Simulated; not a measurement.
**HBr on several surfaces: where does it stick?**

Plane-wave DFT, PBE+D3(BJ), scalar-relativistic PAW potentials, cutoff 420 eV, no spin-orbit coupling; no spin polarisation. One HBr on the relaxed slab of each surface, relaxed from 2 to 3 starts; the lowest end is kept. E_ads counts from the clean slab and the free molecule, negative is bound, no zero-point or thermal terms.

```csv
surface,area per molecule (Å²),slab thickness (Å)
"W (Im-3m)(110), top plane W",28,4.5
"ZnS (F-43m)(110), top plane ZnS",41,5.7
"ZrN (Fm-3m)(111), top plane Zr",36,6.6
"BN (P6_3/mmc)(001), top plane BN",49,3.3
```

Order the surfaces by binding, and say what becomes of the molecule.

| surface | E_ads (eV) | ends as | lowest atom over the slab (Å) |
| --- | --- | --- | --- |
| ZrN (Fm-3m)(111), top plane Zr | -4.62 | Br + H | 1.14 |
| W (Im-3m)(110), top plane W | -3.18 | Br + H | 1.00 |
| ZnS (F-43m)(110), top plane ZnS | -0.95 | Br + H | 0.63 |
| BN (P6_3/mmc)(001), top plane BN | -0.21 | one piece | 2.18 |

What does that mean for selective growth or etching at 500 K?

Where it stays in one piece the residence time is τ = 10⁻¹³ s × exp(−E_ads/k_BT): BN (P6_3/mmc)(001), top plane BN 10^-11 s. Where it came apart without a barrier in the relaxation, the energy is that of a reaction, and the way back is recombination. The spread of 4.41 eV between the strongest and the weakest surface is 102 k_BT, which favours ZrN (Fm-3m)(111), top plane Zr. Selectivity in a process also hangs on barriers, coverage, defects and the groups that really cover the surface; few starts were tried, so lower ends can exist.

Spin-orbit coupling, left out, matters for the members with heavy elements. Slabs are thin, meshes coarse (errors of a tenth or two of an eV), and their faces ideal or simply closed, not reconstructed as in a reactor.

Cost: about 350 core-minutes for the runs cited, on Intel Xeon 6975P-C (Granite Rapids), Arm Neoverse V1, Intel Xeon Platinum 8259CL (Skylake/Cascade Lake) and other processors (shared hosts).